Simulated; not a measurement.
**Calculated with an electronic-structure code: Pa, settings compared**

input.yaml:

```yaml
crystal:
  lattice:
    - [-1.978545, 1.978545, 1.629036]
    - [1.978545, -1.978545, 1.629036]
    - [1.978545, 1.978545, -1.629036]
  atoms:
    - { symbol: Pa, position: [0.0, 0.0, 0.0] }
  symmetry: { tolerance: 0.0003 }
kpoints:
  mp_grid: { grid: [7, 7, 7], shift: [0, 0, 0] }
magnetization:
  spin_polarized: false
scf:
  occupations: { method: cold, width: 0.0143 }
hamiltonian:
  pseudopotentials: { kind: paw }
  xc: pbe
basis:
  ecutwfc: 420
output:
  forces: true
  stress: true
  eigenvalues: true
  write_density: true
  write_potential: true
  elf: true
  volumetric_format: npy
```

Launch command:

```bash
dft run input.yaml --threads 1 --pin off --max-ram 2560MiB --backend cpu --events-out ev --progress --plain --runs-dir out
```

Origin of the cell: a database entry, scaled a little.

Output of this run (shortened):

```
band count auto-derived: 16 (N_el = 13.0; filled up to band 7; 11 by the electrons, moments and atoms)
Pseudopotentials: kind: paw
Pseudopotential: Pa, paw, valence charge 13, recommended cutoff 420 eV (normal), Pa.paw
Functional definition: PBE
  exchange = pbe_x(kappa = kappa, mu = beta*pi^2/3)
  correlation = pbe_c(beta = beta)
Crystal: 1 atoms, lattice volume = 25.508 Å³
Basis set: ecut = 420 eV, 529 PW (Γ), exchange–correlation on 48×48×48 points (8 copies of the dense FFT grid, shifted against one another)
Bands: 16, of which v1, the nominal top of the filled ones, is band 7 counted from 1 (6 counted from 0)
Symmetry: 16 space group operations
Space group: I4/mmm (ITA 139), of the structure as read, at distance tolerance 8.8e-4 Å
k-points: 40 of 343
[… 2 lines left out …]
Initial density: superposition of atomic densities (neutral atoms: chi_scale 0, normalization atom), corrected by the library's trained network
Functional: x = pbe(κ = 0.804, μ = 0.219515), c = pbe(β = 0.066725)
SCF iter   1: F=—  HF=-13647.807055 eV  Δρ=1.13e-2  dr2=1.34e-2
SCF iter   2: F=—  HF=-13647.809961 eV  S|Δr|=    0.00e0  Δρ=5.11e-3  dr2=1.91e-3  defer=63
SCF iter   3: F=—  HF=-13647.811326 eV  S|Δr|=    0.00e0  Δρ=2.98e-3  dr2=9.64e-4  defer=64
SCF iter   4: F=—  HF=-13647.811633 eV  S|Δr|=    0.00e0  Δρ=2.86e-4  dr2=2.37e-5  defer=64
SCF iter   5: F=—  HF=-13647.811628 eV  S|Δr|=    0.00e0  Δρ=8.93e-5  dr2=2.00e-6  defer=64
SCF iter   6: F=—  HF=-13647.811628 eV  S|Δr|=    0.00e0  Δρ=2.24e-5  dr2=1.27e-7  defer=64
SCF iter   7: F=-13647.811628 eV  HF=-13647.811628 eV  S|Δr|=    0.00e0  Δρ=2.48e-6  dr2=1.60e-9
SCF 1 converged in 7 iterations: F = -13647.811628 eV  dr2 = 1.60e-9
SCF converged after 7 iterations
Stability not checked: this state was not tested for a lower state beside it, because cold or Methfessel-Paxton smearing, or corrected tetrahedra, fill the levels in a way that the test cannot read (fill_not_monotonic; […]
Free energy (F): -13647.811628 eV
Harris-Foulkes:  -13647.811628 eV  (|F-HF|=1.20e-9)
Internal energy: -13647.811485 eV  (E = F + TS)
E sigma→0 (E₀):  -13647.811580 eV
Entropy (-TS):   -0.000143 eV (-0.143 meV/atom)
Fermi energy:    19.722123 eV
--- Per-component energies (eV) ---
  E_band       = 56.233750
  E_kinetic    = 250.598537
  E_local      = -296.231628  (includes V_loc(G=0)·N_el)
  E_nonlocal   = 190.305862
  E_hartree    = 96.023705
  E_xc         = -235.996217
  E_vxc        = -179.730380  (∫ρ·V_xc dr)
  E_paw        = -12460.419651  (= ΣΔE_a)
  E_vpaw       = -100.755901  (= ΣTr[D̂ρ^β])
  E_aug_tail   = 0.000004  (compensation charges beyond the density's cutoff)
  E_ewald      = -1192.092097
  E_smearing   = -0.000143  (= −TS)
  Σ components = -13647.811628   (vs F -13647.811628, Δ=0.00e0)
--- Forces (eV/Å), atoms counted from 1 ---
  atom   1  Pa     0.000000     0.000000     0.000000
  max |Σ_I F_I| component: 0.0 eV/Å
--- Stress (GPa, compression-positive) ---
       -3.137104       0.000000      -0.000000
        0.000000      -3.137104       0.000000
        0.000000       0.000000      -6.425508
  P = ⅓ Tr σ = -4.2332 GPa (-42.332 kbar)
```

The same input was run again with these changes:

1. `scf.lower_state_search` default → full
2. `scf.algorithm` default → density_mixing; `scf.occupations.width` 0.0143 → 0.05
3. `basis.ecutrho_ratio` default → 9
4. `total_charge` default → 10; `scf.max_iter` default → 100

| run | end | SCF iterations | P (GPa) | max force component (eV/Å) | moment (μB) | ΔE(σ→0) (meV/atom) |
| --- | --- | --- | --- | --- | --- | --- |
| base | converged | 7 | -4.23 | 0.000 | – | 0 |
| 1 | converged | 7 | -4.23 | 0.000 | – | 0.00 |
| 2 | converged | 6 | -4.15 | 0.000 | – | -0.21 |
| 3 | converged | 7 | -4.23 | 0.000 | – | 0.00 |
| 4 | converged | 7 | – | 0.000 | – | – |

Energies are compared only where functional, datasets, charge and starting cell are the same.

Not properties of the system: run 4 (a charge that the system can't hold).

Caveats of the base run: no moments, though an odd count or open d shells may carry them; no spin-orbit coupling, though heavy elements are present; the k mesh is coarse if the cell is a metal.

Run 4: charged cell with a uniform background, whose pressure depends on convention.

Time of the base run: 1.4 s of wall time on 1 CPU thread(s) of a shared host, from the program's own first density.
